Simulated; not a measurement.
# One structure, 3 elements: NiSb, SbPd, SbPt

Plane-wave DFT with scalar-relativistic PAW potentials, cutoff 420 eV, Γ-centred meshes chosen by cell and gap, Gaussian smearing with energies taken to zero width. Every cell was relaxed (cell and atoms) in a run of its own, within the symmetry of its start. Functional: PBEsol.

All members share space group Pm-3m and the same sites; only the element on one set of sites changes (Ni, Pd, Pt). Members needn't be the stable form of their composition. Energies over the elements, where given, are against the elements' standard states in the same functional (H₂, N₂, O₂ and halogens uncorrected, Hg as a solid). The first member:

Space group Pm-3m (No. 221). a = 3.213 Å, b = 3.213 Å, c = 3.213 Å, α = 90.00°, β = 90.00°, γ = 90.00°
| atom | site | symmetry | x | y | z |
| --- | --- | --- | --- | --- | --- |
| Sb | 1b | m-3m | 0.5000 | 0.5000 | 0.5000 |
| Ni | 1a | m-3m | 0.0000 | 0.0000 | 0.0000 |

| compound | V (Å³/atom) | a (Å) | energy over elements (eV/atom) |
| --- | --- | --- | --- |
| NiSb | 16.58 | 3.213 | 0.103 |
| SbPt | 19.19 | 3.373 | -0.074 |

Predict the member with Pd.

V (Å³/atom) 18.93, a (Å) 3.358, energy over elements (eV/atom) -0.278. Interpolating linearly in period between Ni and Pt would give 17.88 Å³/atom (5.5 % too small), with 0.015 eV/atom over the elements. Over the whole series the volume grows at each step down the group; all are metallic on the mesh; binding against the elements is strongest for Pd. Pt is hardly larger than Pd here (19.19 against 18.93 Å³/atom), as one expects from the lanthanide contraction and relativistic shrinking of 6s.

Spin-orbit coupling is left out, which matters for the bands of heavy elements. Spin polarisation was left out, and a magnetic state may lie lower.

Run times: 7 timed runs behind this took 1.6 to 17 s of wall time each (median 5.7 s), on 1 to 4 threads of various AMD EPYC, Arm Neoverse and Intel Xeon processors (where recorded). Some hosts were shared with other jobs. The program was a development build.
